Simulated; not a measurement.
This input for EuCd2P2 was spoiled on purpose:

```yaml
crystal:
  lattice:
    - [4.359190037608, 0.0, 0.0]
    - [-2.179595018804, 3.775169312493, 0.0]
    - [0.0, 0.0, 7.0694302175]
  atoms:
    - { symbol: Cd, position: [0.6666666666667, 0.3333333333333, 0.3603372792] }
    - { symbol: Cd, position: [0.3333333333333, 0.6666666666667, 0.6396627208] }
    - { symbol: Eu, position: [0.0, 0.0, 0.0], spin: 7.0, spin_axis: [0.0, 0.0, 1.0] }
    - { symbol: P, position: [0.6666666666667, 0.3333333333333, 0.7568164797] }
    - { symbol: P, position: [0.3333333333333, 0.6666666666667, 0.2431835203] }
basis:
  ecutwfc: 420
  ecutrho_ratio: 4
kpoints:
  mp_grid: { grid: [8, 8, 4] }
hamiltonian:
  xc: gga
scf:
  occupations: { method: gaussian, width: 0.05 }
  max_iter: 60
output:
  forces: true
  stress: true
magnetization:
  noncollinear: true
  spin_orbit: true
```

Launched as:
```sh
dft run input.yaml --threads 4 --pin off --max-ram 7168MiB --backend cpu --events-out ev --progress --plain --runs-dir out
```

**Question.** What is wrong with it?

**Answer.** An unknown functional. Against the sound input: hamiltonian.xc: "pbe" → "gga" (the cap on iterations is only a precaution).

What the program printed:

```
Error: YAML parse error: error: line 18 column 7: hamiltonian.xc: unknown variant `gga`, expected one of `lda`, `lda-pw`, `pw92`, `pbe`, `pbesol`, `rpbe`, `revpbe`, `blyp`, `pbe0`, `revpbe0`, `b3lyp`, `b3lyp5`, `hse06`, `wpbeh`, `hiss`, `lc_wpbe`, `cam_b3lyp`, `hf`, `r2scan`, `r2scanh`, `r2scan0`, `r2scan50`
  --> <input>:18:7
   |
```

The input was refused before any iteration. It ran for 0.02 s on 4 threads of Intel(R) Xeon(R) 6975P-C (Granite Rapids), on a shared host, peak memory 0.027 GiB. The run before the change (PBE with spin–orbit coupling, 420 eV, 8×8×4 mesh) gave:

| run | P (GPa) | gap on the mesh (eV) | cell moment (μB) | largest force component (eV/Å) |
| --- | --- | --- | --- | --- |
| sound | 0.1 | metal | 6.93 | 0.005 |

The two runs also differ in their start: the sound one had the moments 0.00, 0.00, 7.00, 0.00, 0.00 μB typed, and went on from the state of an earlier run.

The chain of runs began from a structure of the Materials Project database, expanded in volume; all values here are this work's own. Such entries can be computed or ordered models and not known phases.

Of that run: Semilocal functionals without a Hubbard U often give a metal, as here, for f-electron compounds that are insulators. No antiparallel order was tried.

On the Eu 4f shell the spin moment is 6.77 μB and the orbital moment 0.15 μB, opposed to it, 6.62 μB net (projected on atomic orbitals, along the moments' axis).
